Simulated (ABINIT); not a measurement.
Set up this calculation in ABINIT 10.8.3 (patched build), as the native input.

- Task: single point
- Functional: PBE
- Potentials or basis: JTH PAW PBE v2.0
- Cutoff: 680 eV
- k mesh: 8 × 8 × 8
- Occupations: fermi-dirac, width 0.05 eV
- Spin: no spin polarisation
- Fine-grid cutoff: 1278.94 eV
- Exchange and correlation inside the PAW spheres: full angular mesh (pawxcdev 0, this build's default; the released program takes 1)

The system is LaH3.

```
La H
1.0
     0.00000    2.78648    2.78648
     2.78648    0.00000    2.78648
     2.78648    2.78648    0.00000
La H
1 3
Direct
  0.99539 0.00270 0.00574
  0.23309 0.26293 0.24473
  0.73854 0.76496 0.75413
  0.50580 0.50244 0.50080
```

The cell comes from a database or a generator and needn't be the stable form of this composition.

The cell isn't the ideal one: atoms moved at random, drawn with an rms of 0.05 Å.

These files were run (other wordings do the same):

run.abi

```
# Pseudopotentials
pp_dirpath "./"
pseudos "La.GGA_PBE-JTH.xml, H.GGA_PBE-JTH.xml"

# Structure
acell 3*1.0 Angstrom
rprim
     0.0000000000     2.7864794500     2.7864794500
     2.7864794500     0.0000000000     2.7864794500
     2.7864794500     2.7864794500     0.0000000000
ntypat 2
znucl 57 1
natom 4
typat 1 2 2 2
xred
    -0.0046120000     0.0027030000     0.0057380000
     0.2330900000     0.2629300000     0.2447280000
     0.7385350000     0.7649600000     0.7541310000
     0.5057970000     0.5024360000     0.5008030000
chkprim 0
chksymtnons 0
tolsym 1.0e-6

# Plane-wave basis
ecut 25.0
pawecutdg 47.0

# k points
kptopt 1
ngkpt 8 8 8
nshiftk 1
shiftk 0.0 0.0 0.0

# Exchange and correlation
ixc 11

# Bands and occupations
nband 14
occopt 3
tsmear 0.00183747

# SCF cycle
nstep 100
tolvrs 1.0e-9

# Output
iomode 3
prtwf 0
prtden 0
prteig 0
prtebands 0
enunit 1
```

Potentials or basis: JTH PAW PBE v2.0.

The run is started by

```bash
$ abinit run.abi > log 2>&1
```

Results of the run:

```yaml
Pressure: 0.2 GPa
Largest_force: 0.202 eV/Å
Band_gap_on_the_k_mesh: none (metal or under the smearing width)
Valence_electrons_inside_the_program's_atomic_spheres: La 7.88; H 0.46, 0.40
```

It took 3.3 min on 1 thread of Intel(R) Xeon(R) Platinum 8488C (Sapphire Rapids), with other jobs on the host, peak memory 0.43 GiB.
